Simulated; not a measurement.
**InGa3N4: clamped-ion strain scan**

Computed with DFT PBEsol, scalar-relativistic, plane waves, PAW. Settings: plane waves to 420 eV, k-mesh 12×12×4 (Γ-centred), Gaussian smearing 0.05 eV. No spin polarisation. Energies are free energies at this smearing, counted from the undisturbed cell; pressure is positive in compression.

The undisturbed cell (relaxed at this level; it needn't be the usual structure):

```xyz
8
Lattice="3.2640 0.0000 0.0000 -1.6320 2.8267 0.0000 0.0000 0.0000 10.7134" Properties=species:S:1:pos:R:3 pbc="T T T"
In    3.2640    0.0000   10.6905
Ga    1.6320    0.9422    2.7787
Ga    1.6320    0.9422    7.9067
Ga    3.2640    0.0000    5.3412
N     1.6320    0.9422    0.8553
N     1.6320    0.9422    5.9577
N     3.2640    0.0000    3.3930
N     3.2640    0.0000    8.5211
```

The cell is strained by ε times the Voigt pattern (0, 0, 0, 0, 0, 1) (xx, yy, zz, yz, xz, xy; engineering shear) with fractional coordinates fixed.

| ε | ΔE (meV/atom) | stress summed along the pattern (GPa, tension positive) | pressure (GPa) | gap on the mesh (eV) |
| --- | --- | --- | --- | --- |
| -0.1000 | 50.7 | -13.13 | 1.5 | 0.42 |
| -0.0500 | 12.6 | -6.55 | 0.4 | 0.56 |
| 0.0000 | 0.0 | 0.00 | 0.0 | 0.68 |
| 0.0125 | 0.8 | 1.64 | 0.0 | 0.66 |
| 0.0250 | 3.2 | 3.27 | 0.1 | 0.63 |
| 0.0375 | 7.1 | 4.91 | 0.2 | 0.59 |
| 0.0625 | 19.7 | 8.19 | 0.6 | 0.53 |
| 0.0750 | 28.5 | 9.83 | 0.8 | 0.49 |
| 0.0875 | 38.8 | 11.48 | 1.1 | 0.46 |

By symmetry 0.1000 repeats -0.1000, -0.0750 repeats 0.0750, 0.0500 repeats -0.0500, -0.0250 repeats 0.0250 in energy, with the opposite slope along the path.

Timing: 9 of the runs behind this (PBEsol single point; inputs of 8 atoms) needed 19 to 22 s of wall time each (median 20 s), on 2 threads of AMD EPYC 9R45 (Zen 5) or Arm Neoverse V1. Launch command: `dft run input.yaml --threads 2 --pin off --max-ram 5120MiB --backend cpu --events-out ev --progress --plain --runs-dir out`. The hosts were shared, so the times are rough. The program was a development build.
